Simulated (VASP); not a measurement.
Cs2S:

```
Cs S
1.0
     8.57100    0.00000    0.00000
     0.00000    5.38300    0.00000
     0.00000    0.00000   10.38500
Cs S
8 4
Direct
  0.02560 0.25000 0.17480
  0.47440 0.75000 0.67480
  0.52560 0.25000 0.32520
  0.97440 0.75000 0.82520
  0.15020 0.25000 0.57430
  0.34980 0.75000 0.07430
  0.65020 0.25000 0.92570
  0.84980 0.75000 0.42570
  0.25600 0.25000 0.88790
  0.24400 0.75000 0.38790
  0.75600 0.25000 0.61210
  0.74400 0.75000 0.11210
```

* Program: VASP 6.6.1
* Task: relaxation of cell and atoms
* Functional: PBE
* Potentials or basis: VASP PAW PBE potentials, release 64 (Cs_sv, S)
* Cutoff: 520 eV
* k mesh: 3 × 5 × 3
* Occupations: gaussian, width 0.1 eV
* Spin: no spin polarisation

At the start: pressure 0.8 GPa; volume 39.93 Å³/atom.

Where does the relaxation end?

Over 20 steps the energy falls by 9.9 meV/atom and the volume is 42.42 Å³/atom (+6.2 %); space group Pnma (No. 62, to 0.05 Å).

The path:
| step | energy change (eV) | largest force (eV/Å) | pressure (GPa) | volume (Å³) |
| --- | --- | --- | --- | --- |
| 1 | 0.0000 | 0.1595 | 0.83 | 479.14 |
| 2 | -0.0584 | 0.1281 | 0.31 | 493.69 |
| 3 | -0.0722 | 0.1091 | -0.05 | 505.35 |
| 4 | -0.0778 | 0.0990 | -0.04 | 505.18 |
| 5 | -0.0900 | 0.0683 | 0.00 | 504.67 |
| 6 | -0.0948 | 0.0755 | 0.09 | 503.54 |
| 7 | -0.0961 | 0.0698 | 0.06 | 503.90 |
| 8 | -0.1031 | 0.0576 | -0.01 | 506.24 |
| 9 | -0.1093 | 0.0402 | -0.14 | 511.49 |
| 10 | -0.1134 | 0.0369 | 0.04 | 505.85 |
| 11 | -0.1135 | 0.0367 | 0.02 | 506.36 |
| 12 | -0.1148 | 0.0289 | 0.00 | 506.90 |
| 13 | -0.1159 | 0.0210 | -0.02 | 507.85 |
| 14 | -0.1160 | 0.0219 | -0.02 | 508.10 |
| 15 | -0.1170 | 0.0182 | 0.02 | 507.00 |
| 16 | -0.1173 | 0.0152 | 0.06 | 505.84 |
| 17 | -0.1180 | 0.0141 | 0.04 | 506.93 |
| 18 | -0.1183 | 0.0138 | 0.00 | 508.35 |
| 19 | -0.1184 | 0.0122 | 0.00 | 508.51 |
| 20 | -0.1187 | 0.0074 | -0.01 | 508.99 |

Final structure:
```
Cs S
1.0
     8.82262    0.00000    0.00000
     0.00000    5.45518    0.00000
     0.00000    0.00000   10.57552
Cs S
8 4
Direct
  0.01895 0.25000 0.16549
  0.48105 0.75000 0.66549
  0.51895 0.25000 0.33451
  0.98105 0.75000 0.83451
  0.14203 0.25000 0.57784
  0.35797 0.75000 0.07784
  0.64203 0.25000 0.92216
  0.85797 0.75000 0.42216
  0.24517 0.25000 0.89390
  0.25483 0.75000 0.39390
  0.74517 0.25000 0.60610
  0.75483 0.75000 0.10610
```

The PBE cell relaxation behind this (12 atoms in its input) needed 18 min on 4 MPI ranks of Intel Xeon 6975P-C (Granite Rapids). Command: `mpirun -np 4 vasp_std > vasp.out`. The host was shared with other jobs, which can slow a run.
